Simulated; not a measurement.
# Cu3Sn: rigid cleavage

Level of theory: DFT PBEsol, scalar-relativistic, plane waves, PAW. Settings: plane waves to 420 eV, k-mesh 9×7×4 (Γ-centred), Gaussian smearing 0.15 eV. No spin polarisation. Energies are free energies at this smearing, counted from the undisturbed cell; pressure is positive in compression.

The undisturbed cell (relaxed at this level; it needn't be the usual structure):

```yaml
crystal:
  lattice:
    - [-4.23745, 0.00000, 0.00000]
    - [0.00000, -5.44399, 0.00000]
    - [0.00000, 0.00000, 9.59578]
  atoms:
    - { symbol: Cu, position: [0.50000, 0.00000, 0.89790] }
    - { symbol: Cu, position: [0.50000, 0.00000, 0.39790] }
    - { symbol: Cu, position: [0.00000, 0.50000, 0.10210] }
    - { symbol: Cu, position: [0.00000, 0.50000, 0.60210] }
    - { symbol: Cu, position: [0.00000, 0.75380, 0.82689] }
    - { symbol: Cu, position: [0.00000, 0.75380, 0.32689] }
    - { symbol: Cu, position: [0.00000, 0.24620, 0.82689] }
    - { symbol: Cu, position: [0.00000, 0.24620, 0.32689] }
    - { symbol: Cu, position: [0.50000, 0.25380, 0.17311] }
    - { symbol: Cu, position: [0.50000, 0.25380, 0.67311] }
    - { symbol: Cu, position: [0.50000, 0.74620, 0.17311] }
    - { symbol: Cu, position: [0.50000, 0.74620, 0.67311] }
    - { symbol: Sn, position: [0.00000, 0.00000, 0.07703] }
    - { symbol: Sn, position: [0.00000, 0.00000, 0.57703] }
    - { symbol: Sn, position: [0.50000, 0.50000, 0.92297] }
    - { symbol: Sn, position: [0.50000, 0.50000, 0.42297] }
```

The cut lies on the cell's a–b face, a (0 0 1) plane (indices in the standard cell, whose axes needn't be the Cartesian ones shown) of area 23.07 Å², between layers 1.48 Å apart. Vector c is lengthened by d along the normal with the atoms' Cartesian places fixed: one unrelaxed cut a cell. The cell is metallic on the mesh throughout.

```csv
d (Å),energy (J/m²)
0.00,0.00
0.50,0.46
1.00,1.11
2.00,1.78
3.00,1.97
6.00,2.02
```

**Question.** Predict the traction dE/dd (GPa) at each point.

**Answer.**
| d (Å) | traction dE/dd (GPa) |
| --- | --- |
| 0.00 | 0.0 |
| 0.50 | 13.7 |
| 1.00 | 11.1 |
| 2.00 | 3.5 |
| 3.00 | 0.8 |
| 6.00 | 0.0 |

Cost: 6 runs of about 26 core-minutes in all, on Arm Neoverse V1 (shared hosts).